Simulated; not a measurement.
Input and command of a calculation (plane waves; scalar-relativistic PAW potentials unless the input names others):

```yaml
crystal:
  lattice:
    - [4.1039726491, -0.0001525102, 0.0]
    - [-2.0521090572, 3.3031434414, 0.0]
    - [0.0, 0.0, 6.775868893]
  atoms:
    - { symbol: Xx, position: [0.0, 0.0, 0.0] }
    - { symbol: Se, position: [0.6666466159, 0.3331967363, 0.7686758343] }
    - { symbol: Se, position: [0.3333533841, 0.6668032637, 0.2313241657] }
basis:
  ecutwfc: 420
kpoints:
  mp_grid: { grid: [12, 12, 4] }
hamiltonian:
  xc: pbe
scf:
  occupations: { method: gaussian, width: 0.02 }
  max_iter: 80
output:
  forces: true
  eigenvalues: true
  stress: true
```

```bash
dft run input.yaml --threads 1 --pin off --max-ram 2560MiB --backend cpu --events-out ev --progress --plain --runs-dir out
```

Q: Will this input run?

A: The program refuses it, because of an unknown element (crystal.atoms[0].symbol: "Sn" → "Xx"). With the sound run's settings it is accepted.

Abridged log:
```
Error: YAML parse error: error: line 7 column 17: `Xx` is not an element symbol (H … Og, case-exact)
 --> <input>:7:17
  |
5 |     - [0.0, 0.0, 6.775868893]
6 |   atoms:
7 |     - { symbol: Xx, position: [0.0, 0.0, 0.0] }
  |                 ^ `Xx` is not an element symbol (H … Og, case-exact)
8 |     - { symbol: Se, position: [0.6666466159, 0.3331967363, 0.7686758343] }
9 |     - { symbol: Se, position: [0.3333533841, 0.6668032637, 0.2313241657] }
  |
```